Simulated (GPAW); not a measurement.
SrAlSi in GPAW: convergence with plane-wave cutoff (eV)

Crystal: SrAlSi.

```
Sr Si Al
1.0
     4.24978    0.00000    0.00000
    -2.12489    3.68042    0.00000
     0.00000    0.00000    4.77950
Sr Si Al
1 1 1
Direct
  0.00000 0.00000 0.00000
  0.33333 0.66667 0.50000
  0.66667 0.33333 0.50000
```

Measurements of this composition are mostly on another form, of space group No. 191.

| Property | Result |
| --- | --- |
| Program | GPAW 26.7.0 |
| Task | convergence study |
| Functional | PBE |
| Potentials or basis | GPAW PAW data sets (gpaw-data 1.2.1) |
| Cutoff | 200 eV |
| Basis | pw |
| k mesh | 6 × 6 × 4 |
| Occupations | fermi-dirac, width 0.05 eV |
| Spin | no spin polarisation |

These are the settings of the first run; the series varies plane-wave cutoff (eV), with any setting tied to it.

Hardware: 1 thread of Arm Neoverse V2, on a shared host.

Task: The values tried are 200, 250, 300, 350, 400, 500, 600, 800, 1000, loosest first. From which on does the pressure stay within 0.1 GPa of the tightest run that finished?

Result: From 500 on.

```csv
plane-wave cutoff (eV),"energy less the tightest run, at zero smearing (meV/atom)",pressure (GPa),SCF cycles,CPU time (s),peak memory (GiB)
200,101.72,-0.76,10,4.1,0.13
250,38.68,-0.27,10,5.2,0.13
300,15.96,0.28,10,6.7,0.14
350,9.59,0.43,10,7.3,0.14
400,6.33,0.45,10,8.1,0.15
500,2.08,0.49,10,12,0.16
600,0.47,0.53,10,14,0.17
800,0.02,0.55,10,20,0.2
1000,0.00,0.55,10,25,0.24
```

Against the tightest run, the energy stays within 1 meV/atom from 600 on. The tightest run that finished is the yardstick and may itself not be fully converged.
